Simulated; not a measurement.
**Run times of several calculations on Sr3MgTa2O9**

Cell: 15 atoms, space group P-3m1, a = 5.720 Å, b = 5.720 Å, c = 7.033 Å, α = 90.00°, β = 90.00°, γ = 120.00°.

All runs are DFT with the program on 1 thread of Intel Xeon Platinum 8488C (Sapphire Rapids) (x86_64; 16 cores open to the job, memory cap 2.5 GiB, no GPU), a shared host.

**Question.** Rank the runs by wall time, shortest first.
A. single point, PBE, 420 eV, 5×5×4 k-points, smearing 0.02 eV
B. single point, r2SCAN, 500 eV, 5×5×4 k-points, smearing 0.02 eV
C. single point, PBE with spin–orbit coupling, 420 eV, 5×5×4 k-points, smearing 0.02 eV

**Answer.** A (18 s, 0.69 GiB), B (32 s, 1.1 GiB), C (2 min, 1.4 GiB).
